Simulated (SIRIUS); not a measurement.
## RbCl in SIRIUS: convergence with wave cutoff

Input of the first run (wave cutoff 139.3 eV); the others differ in this setting and in those tied to it:

Contents of sirius.json:

```json
{
  "control": {
    "processing_unit": "cpu",
    "verbosity": 2,
    "num_bands_to_print": 15,
    "print_forces": true,
    "print_stress": true
  },
  "parameters": {
    "electronic_structure_method": "pseudopotential",
    "xc_functionals": ["XC_GGA_X_PBE", "XC_GGA_C_PBE"],
    "gk_cutoff": 3.2,
    "pw_cutoff": 10.0,
    "ngridk": [4, 4, 4],
    "shiftk": [0, 0, 0],
    "smearing": "gaussian",
    "smearing_width": 0.0018374661,
    "num_bands": 15,
    "num_mag_dims": 0,
    "num_dft_iter": 100,
    "energy_tol": 1e-08,
    "density_tol": 1e-06
  },
  "iterative_solver": {
    "type": "davidson",
    "min_tolerance": 1e-10
  },
  "mixer": {
    "type": "anderson",
    "beta": 0.7,
    "max_history": 8
  },
  "settings": {
    "tol_ne": 1e-10
  },
  "unit_cell": {
    "lattice_vectors": [
      [0.0, 6.186963332025, 6.186963332025],
      [6.186963332025, 0.0, 6.186963332025],
      [6.186963332025, 6.186963332025, 0.0]
    ],
    "atom_coordinate_units": "lattice",
    "atom_types": ["Rb", "Cl"],
    "atom_files": {
      "Cl": "Cl.json",
      "Rb": "Rb.json"
    },
    "atoms": {
      "Rb": [
        [-0.011786, 0.00202, 0.006022]
      ],
      "Cl": [
        [0.485676, 0.497328, 0.50592]
      ]
    }
  }
}
```

Potentials or basis: GBRV 1.5 PBE (ultrasoft).

Run with:

```sh
$ upf_to_json cl_pbe_v1.4.uspp.F.UPF
$ upf_to_json rb_pbe_v1.uspp.F.UPF
$ OMP_NUM_THREADS=1 sirius.scf --input=sirius.json --output=out.json --task=0
```

The cell isn't the ideal one: atoms moved at random, drawn with an rms of 0.05 Å.

Hardware: 1 thread of Arm Neoverse V1, on a shared host.

Q: The values tried are 139.3 eV, 200.6 eV, 273.1 eV, 356.7 eV, 451.4 eV, 557.3 eV, 737 eV, 941.8 eV, loosest first. From which on does the energy stay within 1 meV/atom of the tightest run that finished?

A: From 557.3 eV on.

| wave cutoff | energy less the tightest run, at zero smearing (meV/atom) | pressure (GPa) | largest force (eV/Å) | gap on the mesh (eV) | SCF cycles | CPU time (s) | peak memory (GiB) |
| --- | --- | --- | --- | --- | --- | --- | --- |
| 139.3 eV | 2293.14 | -28.98 | 0.042 | 4.985 | 13 | 7.4 | 0.14 |
| 200.6 eV | 401.72 | -5.16 | 0.037 | 5.096 | 18 | 12 | 0.19 |
| 273.1 eV | 84.38 | -0.18 | 0.040 | 5.070 | 19 | 19 | 0.25 |
| 356.7 eV | 16.84 | 0.76 | 0.040 | 5.055 | 20 | 23 | 0.32 |
| 451.4 eV | 2.04 | 1.08 | 0.040 | 5.051 | 19 | 38 | 0.42 |
| 557.3 eV | 0.80 | 1.14 | 0.040 | 5.051 | 20 | 53 | 0.57 |
| 737 eV | 0.22 | 1.13 | 0.040 | 5.051 | 20 | 85 | 0.82 |
| 941.8 eV | 0.00 | 1.14 | 0.040 | 5.051 | 21 | 110 | 1.1 |

Against the tightest run, the pressure stays within 0.1 GPa from 451.4 eV on; the largest force stays within 0.005 eV/Å from 139.3 eV on; the gap on the mesh stays within 0.01 eV from 356.7 eV on. The tightest run that finished is the yardstick and may itself not be fully converged.
